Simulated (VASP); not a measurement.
A run of VASP 6.6.1:

File INCAR:

```
PREC = Accurate
ENCUT = 600
EDIFF = 1E-6
ISMEAR = 0
SIGMA = 0.01
LREAL = False
LASPH = True
NELM = 60
ALGO = Normal
ISIF = 3
LWAVE = False
LCHARG = False
GGA = PS
IBRION = 2
NSW = 80
EDIFFG = -0.001
```

The input KPOINTS:

```
Automatic mesh
0
Gamma
  8 8 8
```

The input POSCAR:

```
HfPbO3
1.0
    4.1188547761      0.0000000000      0.0000000000
    0.0000000000      4.1188547761      0.0000000000
    0.0000000000      0.0000000000      4.1188547761
Hf Pb O
1 1 3
Direct
    0.5000000000      0.5000000000      0.5000000000
    0.0000000000      0.0000000000      0.0000000000
    0.0000000000      0.5000000000      0.5000000000
    0.5000000000      0.0000000000      0.5000000000
    0.5000000000      0.5000000000      0.0000000000
```

Potentials or basis: VASP PAW PBE potentials, release 64 (Hf_pv, Pb_d, O).

Run with:

```bash
$ cat potpaw_PBE.64/Hf_pv/POTCAR potpaw_PBE.64/Pb_d/POTCAR potpaw_PBE.64/O/POTCAR > POTCAR
$ mpirun -np 1 vasp_std > vasp.out
```

Hardware: 1 thread of Intel(R) Xeon(R) 6975P-C (Granite Rapids) (shared host).

Problem. Estimate the wall time of this run.

Solution. It took 4.4 min on 1 thread of Intel(R) Xeon(R) 6975P-C (Granite Rapids), on a shared host, peak memory 0.26 GiB. Counts: scf iterations 72, k points 35, ion steps 18.
